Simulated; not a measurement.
## Varying the input for ScCu

The reference input for the program (plane-wave DFT with PAW):

```yaml
crystal:
  lattice:
    - [3.256, 0.0, 0.0]
    - [0.0, 3.256, 0.0]
    - [0.0, 0.0, 3.256]
  atoms:
    - { symbol: Sc, position: [0.5, 0.5, 0.5] }
    - { symbol: Cu, position: [0.0, 0.0, 0.0] }
basis:
  ecutwfc: 420
kpoints:
  mp_grid: { grid: [4, 4, 4] }
hamiltonian:
  xc: pbe
scf:
  occupations: { method: gaussian, width: 0.1 }
output:
  forces: true
  stress: true
  eigenvalues: true
```

Command:

```bash
dft run input.yaml --threads 1 --pin off --max-ram 1331MiB --backend cpu --events-out ev --progress --plain --runs-dir out
```

The run converges in 6 SCF iterations on 10 irreducible k-points: pressure 0.33 GPa, no gap.

The inputs are trials, many of them unsound on purpose. Their numbers show the effect of the settings and aren't properties of the material. Each trial's input is given as a difference from the reference's; energies are extrapolated to zero smearing where there is one, and pressure is positive in compression. Charged cells sit in a uniform background, and their pressures hang on that convention.

Trial 1:

```diff
-basis:
-  ecutwfc: 420
+basis: {}
 scf:
-  occupations: { method: gaussian, width: 0.1 }
+  occupations: { method: gaussian, width: 0.038 }
```

The run converges in 6 SCF iterations on 10 irreducible k-points: energy 3.50 meV per atom above the reference, pressure 0.40 GPa, no gap.

Trial 2:

```diff
 kpoints:
-  mp_grid: { grid: [4, 4, 4] }
+  mp_grid: { grid: [1, 1, 1], shift: [0.5, 0.5, 0.5] }
+md:
+  timestep: 1.0
+  n_steps: 6
+  ensemble: nvt_langevin
+  temperature: 1200
+  initial_velocities: maxwell_boltzmann
+  seed: 52
```

The trajectory runs its 6 steps, with temperatures 600, 538, 413, 389, 493, 452, 340 K; at its end: pressure -12.21 GPa, largest force 0.375 eV/Å, no gap. It warns that the SCF threshold is loose for the stress.

Trial 3:

```diff
+total_charge: -1
 scf:
+  lower_state_search: standard
```

The run converges in 12 SCF iterations on 10 irreducible k-points: pressure -19.12 GPa (with the neutralising background of the charged cell), no gap.

Trial 4:

```diff
+total_charge: -0.5
 basis:
-  ecutwfc: 420
+  ecutwfc: "22 Ha"
 kpoints:
-  mp_grid: { grid: [4, 4, 4] }
+  mp_grid: { grid: [2, 2, 2] }
 hamiltonian:
+  hubbard: { sites: [{ species: Cu, l: d, u: 6.7, j: 0.8 }] }
 scf:
+  max_iter: 300
```

The run converges in 17 SCF iterations on 4 irreducible k-points: pressure -6.48 GPa (with the neutralising background of the charged cell), no gap. It warns that the count of filled bands differs between k-points. Under a U the state reached may not be the lowest.

Trial 5:

```diff
+total_charge: 0.1
 kpoints:
-  mp_grid: { grid: [4, 4, 4] }
+  mp_grid: { grid: [2, 2, 2] }
 scf:
-  occupations: { method: gaussian, width: 0.1 }
+  occupations: { method: methfessel_paxton, width: "0.005 Ry" }
+  max_iter: 30
+  convergence: { dr2_threshold: "1e-4 eV" }
```

The run converges in 8 SCF iterations on 4 irreducible k-points: pressure 2.52 GPa (with the neutralising background of the charged cell), no gap. It warns that the SCF threshold is loose for the forces; that not every printed level is settled; that the SCF threshold is loose for the stress.

Trial 6:

```diff
 scf:
-  occupations: { method: gaussian, width: 0.1 }
+  occupations: { method: fermi_dirac, width: "0.02 Ry" }
+  max_iter: 30
+  convergence: { dr2_threshold: "1e-6 eV" }
+accuracy: low
```

The run converges in 6 SCF iterations on 10 irreducible k-points: energy 42.7 meV per atom below the reference (the smearing is far too wide for the extrapolation to zero width), pressure 0.64 GPa, no gap. It warns that the SCF threshold is loose for the forces; that the SCF threshold is loose for the stress.

Wall times with 2 atoms in the input: PBE single point (5 runs), 0.84 to 2.4 s each; PBE+U single point, 4.6 s; PBE dynamics run, 5.9 s. They ran on one thread (processor not recorded). Each time covers all that its run computed. The program was a development build.
